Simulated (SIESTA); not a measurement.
Runs of SIESTA 5.4.2 on CuO (Tenorite). Symmetry: Cc, No. 9, monoclinic system. Conventional cell: a = 4.689 Å, b = 3.427 Å, c = 5.132 Å, α = 90.00°, β = 99.65°, γ = 90.00°. Around Cu (site symmetry 1) lie 4 O at 1.91 to 2.02 Å. Around O (site symmetry 1) lie 4 Cu at 1.91 to 2.02 Å. 

| task | level | potentials or basis | k mesh | wannier functions | bands left out below | projections | wannier mesh | gap on the mesh (eV) | pressure (GPa) | V0 of scaled cells (Å³/atom) | B0 (GPa) | largest force (eV/Å) |
| --- | --- | --- | --- | --- | --- | --- | --- | --- | --- | --- | --- | --- |
| band structure | PBEsol | PseudoDojo 0.4 standard (PBEsol files), DZP (energy shift 0.003 Ry; two zetas on semicore shells) | 10 × 10 × 5 | - | - | - | - | none | -1.5 | - | - | 0.78 |
| band structure | BLYP | PseudoDojo 0.4 standard (PBE files), DZP (energy shift 0.003 Ry; two zetas on semicore shells) | 10 × 10 × 5 | - | - | - | - | none | 13.6 | - | - | (a) |
| equation of state | LDA | PseudoDojo 0.4 standard (LDA files), DZP (energy shift 0.003 Ry; two zetas on semicore shells) | 10 × 10 × 5 | - | - | - | - | - | - | 9.73 | (b) | - |
| equation of state | PBEsol | PseudoDojo 0.4 standard (PBEsol files), DZP (energy shift 0.003 Ry; two zetas on semicore shells) | 10 × 10 × 5 | - | - | - | - | - | - | 10.08 | 182 | - |
| Wannier functions | PBEsol | PseudoDojo 0.4 standard (PBEsol files), DZP (energy shift 0.003 Ry; two zetas on semicore shells) | 8 × 8 × 4 | 25 | 0 | ["random"] | 6 × 6 × 3 | none | -1.5 | - | - | 0.78 |

Alike in all rows: no spin polarisation; cell as given; smearing fermi-dirac 0.05 eV; grid cutoff 800 Ry; energy shift 0.003 Ry.

Fill in the values left out.

(a) 0.86; (b) 204.

Caveats: short orbitals over semicore shells can move pressures by several GPa; the basis of atomic orbitals isn't converged, which shifts pressures, moduli and gaps; the run has no spin polarisation; semilocal functionals often make such compounds metallic where correlation or magnetic order opens a gap, which also shifts bond lengths (some runs); the cell was scaled at fixed shape and fractional positions, which overstates the stiffness of a crystal with free parameters, most of all of layers and chains (some runs); the potentials were made for another functional, which shifts forces and pressure (some runs); the cell is metallic, so the lowest bands form no isolated group (some runs).

A k mesh can miss the band edges.

A gap of «none» marks a metal or a gap under the smearing width.

Not every run made on this cell is shown here.

Cost: 5 timed runs behind this (inputs of 4 atoms) needed 2.1 to 7.1 min of wall time each (median 3.1 min), on one thread of various Arm Neoverse and Intel Xeon processors. For example: PBEsol band structure, 2.1 min; BLYP band structure, 2.9 min; LDA equation of state, 6.6 min; PBEsol equation of state, 7.1 min. Each time covers all that its run computed. The hosts were shared, so the times are rough.
